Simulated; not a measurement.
# Gap bowing between HfO₂ and TiO₂

Plane-wave DFT, r2SCAN, scalar-relativistic PAW potentials, cutoff 500 eV, no spin-orbit coupling; no spin polarisation. Ti takes a share x of the Hf sites in ordered cells of 12 atoms, both ends in space group P4_2/nmc (not the usual structure of HfO₂ or TiO₂); cell and atoms relaxed, the order of lowest energy found at each x, Kohn–Sham gaps over the whole zone.

| x | space group | V (Å³/atom) | gap (eV) |
| --- | --- | --- | --- |
| 0.000 | P4_2/nmc | 11.094 | 5.265 |
| 0.250 | P-43m | 10.720 | 3.909 |
| 0.500 | P4/nbm | 10.401 | 3.443 |
| 0.750 | P-42m | ? | ? |
| 1.000 | P4_2/nmc | 9.836 | 2.938 |

**Question.** Fit the bowing parameter and predict the missing row.

**Answer.** With E_g(x) = (1 − x)E_A + xE_B − b x(1 − x), the given alloys yield b = 4.13 eV at x = 0.250, 2.63 eV at x = 0.500; least squares gives b = 3.17 eV. At x = 0.750 the line stands at 3.520 eV and the fit at 2.926 eV; the run gave 2.871 eV. The miss is only 55 meV, but by chance: the same b misses the given alloys by up to 180 meV. Row by row, b is largest next to the wide-gap end, as expected where even a small share of the narrow-gap member's atoms brings its own states to a band edge. Another order at x = 0.500 has a gap of 2.810 eV against 3.443 eV, so the order alone moves the gap by 0.63 eV. A linear mix of volumes gives 10.151 Å³/atom against 10.109 (-0.4 %).

Spin-orbit coupling, left out, matters for bands of heavy elements.

Cost: about 34 core-minutes for the runs cited, on Intel Xeon Platinum 8488C (Sapphire Rapids) (shared hosts).